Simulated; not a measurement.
**NbBr3O: a single-point run**

The task is a single point on NbBr3O that gives the gradients at the nuclei.

Program: an electronic-structure code. Level of theory: DFT, PBE, plane-wave PAW, default files, scalar-relativistic. These are calculated values, not measurements.

## (1) The structure to begin with

It takes space group P-42_1m (No. 113, tetragonal). The conventional cell has a = 8.313 Å, b = 8.313 Å, c = 2.757 Å, α = 90.00°, β = 90.00°, γ = 90.00°. Nb (site symmetry m) has 2 O at 1.27 to 1.50 Å and 2 Br at 1.71 Å as nearest neighbours. Around Br (site symmetry m) lie 2 Nb at 1.90 Å. Br (site symmetry 1) is surrounded by 1 Nb at 1.71 Å. O (site symmetry m) has 2 Nb at 1.27 to 1.50 Å as nearest neighbours.

As a file:

```xyz
20
Lattice="8.3128 0.0000 0.0000 0.0000 8.3128 0.0000 0.0000 0.0000 2.7569" Properties=species:S:1:pos:R:3 pbc="T T T"
Nb    1.0305    3.1259    0.5573
Nb    7.2823    5.1869    0.5573
Nb    3.1259    7.2823    2.1995
Nb    5.1869    1.0305    2.1995
Br    5.0159    7.4533    2.0386
Br    7.4533    3.2969    0.7182
Br    3.2969    0.8595    2.0386
Br    6.8872    0.8555    2.0597
Br    0.8595    5.0159    0.7182
Br    7.4573    6.8872    0.6971
Br    1.4256    7.4573    2.0597
Br    3.3009    5.5820    2.0597
Br    5.5820    5.0119    0.6971
Br    0.8555    1.4256    0.6971
Br    2.7308    3.3009    0.6971
Br    5.0119    2.7308    2.0597
O     7.3608    5.1084    2.0517
O     5.1084    0.9520    0.7051
O     0.9520    3.2044    2.0517
O     3.2044    7.3608    0.7051
```

## (2) Running it

File input.yaml:

```yaml
crystal:
  lattice:
    - [8.312811, 0.0, 0.0]
    - [0.0, 8.312811, 0.0]
    - [0.0, 0.0, 2.75686126]
  atoms:
    - { symbol: Nb, position: [0.12396329, 0.37603671, 0.20216658] }
    - { symbol: Nb, position: [0.87603671, 0.62396329, 0.20216658] }
    - { symbol: Nb, position: [0.37603671, 0.87603671, 0.79783342] }
    - { symbol: Nb, position: [0.62396329, 0.12396329, 0.79783342] }
    - { symbol: Br, position: [0.60339779, 0.89660221, 0.73946915] }
    - { symbol: Br, position: [0.89660221, 0.39660221, 0.26053085] }
    - { symbol: Br, position: [0.39660221, 0.10339779, 0.73946915] }
    - { symbol: Br, position: [0.8285011, 0.10291564, 0.74712479] }
    - { symbol: Br, position: [0.10339779, 0.60339779, 0.26053085] }
    - { symbol: Br, position: [0.89708436, 0.8285011, 0.25287521] }
    - { symbol: Br, position: [0.1714989, 0.89708436, 0.74712479] }
    - { symbol: Br, position: [0.39708436, 0.6714989, 0.74712479] }
    - { symbol: Br, position: [0.6714989, 0.60291564, 0.25287521] }
    - { symbol: Br, position: [0.10291564, 0.1714989, 0.25287521] }
    - { symbol: Br, position: [0.3285011, 0.39708436, 0.25287521] }
    - { symbol: Br, position: [0.60291564, 0.3285011, 0.74712479] }
    - { symbol: O, position: [0.88547262, 0.61452738, 0.74422145] }
    - { symbol: O, position: [0.61452738, 0.11452738, 0.25577855] }
    - { symbol: O, position: [0.11452738, 0.38547262, 0.74422145] }
    - { symbol: O, position: [0.38547262, 0.88547262, 0.25577855] }
kpoints:
  mp_grid: { grid: [2, 2, 6] }
scf:
  occupations: { method: fermi_dirac, width: 0.02 }
  max_iter: 100
hamiltonian:
  xc: pbe
  pseudopotentials: { kind: paw }
output:
  forces: true
  stress: true
  populations: true
  efg:
    quadrupole_moments_barn: { Nb: -0.32, Br: 0.2579, O: -0.02558 }
    contact_densities: true
```

The run is started by

```console
> dft run input.yaml --threads 1 --pin off --max-ram 2560MiB --backend cpu --events-out ev --progress --plain --runs-dir out
```

**Question.** How will this run end, and is anything wrong with its input?

The program finished normally, with warnings (gradients without spin orbit). It gives a pressure of 586 GPa and a largest force of 47.4 eV/Å, which is large; a structure far from rest gives such values too, whatever the setting.

The structure was scaled down until the atoms press into each other. The shortest distance in the input is 1.27 Å, between atoms 3 (Nb) and 20 (O).

The cure: use the intended lattice or bond lengths.

Of two timed runs behind this (inputs of 20 atoms), the shorter took 40 s of wall time and the longer 78 s, on one thread of Arm Neoverse V2. The hosts were shared, so the times are rough. The program was a development build.
